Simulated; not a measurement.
**How far is PAW off for Cs2CoF6?**

```xyz
9
Lattice="0.0000 4.4570 4.4570 4.4570 0.0000 4.4570 4.4570 4.4570 0.0000" Properties=species:S:1:pos:R:3 pbc="T T T"
Cs    2.2285    2.2285    2.2285
Cs    6.6855    6.6855    6.6855
Co    0.0000    0.0000    0.0000
F     1.7382    4.4570    4.4570
F     4.4570    1.7382    4.4570
F     7.1758    4.4570    4.4570
F     4.4570    7.1758    4.4570
F     4.4570    4.4570    1.7382
F     4.4570    4.4570    7.1758
```

Atoms are numbered in the order listed.

The cell comes from COD entry 1532033, which wasn't checked; take it as a given geometry.

Semilocal functionals without U often leave such compounds metallic or with too small a gap, and the real magnetic order may differ.

The magnetic state is the one reached from the start moments; no search over orders was made, so it needn't be the ground state.

No spin–orbit coupling, which matters for the heavy atoms here.

All numbers are computed: DFT, PBE, PAW with the program's default frozen-core files, scalar-relativistic; DFT, PBE, all-electron LAPW, scalar-relativistic.

For PAW: a Γ-centred 6×6×6 k mesh, Fermi–Dirac smearing of 0.05 eV, cutoff 420 eV, spin-polarised from start moments Co3 2 μB. LAPW targets a basis error of 0.5 meV/atom. The runs share mesh, smearing and spin set-up. Plane-wave (PAW) pressures include the program's estimate of the Pulay term.

Stress and pressure are positive in compression.

Levels count from the Fermi level.

PAW results:

```tsv
quantity	PAW
pressure (GPa)	6.75
force on F4, x (eV/Å)	1.887
moment of the cell (μB)	1.000
highest filled spin-up level at X (eV)	-0.784
lowest empty spin-up level at X (eV)	1.794
highest filled spin-up level at W (eV)	-0.785
lowest empty spin-up level at W (eV)	1.848
highest filled spin-up level at Γ (eV)	-0.707
lowest empty spin-up level at Γ (eV)	1.993
```

Task: What does LAPW (all electrons) give for the same quantities?

Result: 
```
                              quantity    LAPW
                        pressure (GPa)    6.67
                 force on F4, x (eV/Å)   1.865
               moment of the cell (μB)   1.000
highest filled spin-up level at X (eV)  -0.791
  lowest empty spin-up level at X (eV)   1.796
highest filled spin-up level at W (eV)  -0.792
  lowest empty spin-up level at W (eV)   1.851
highest filled spin-up level at Γ (eV)  -0.714
  lowest empty spin-up level at Γ (eV)   1.996
```

Run times: of two timed runs behind this (inputs of 9 atoms), the shorter took 46 s of wall time and the longer 11 min, on 4 threads (processor not recorded). The program was a development build.
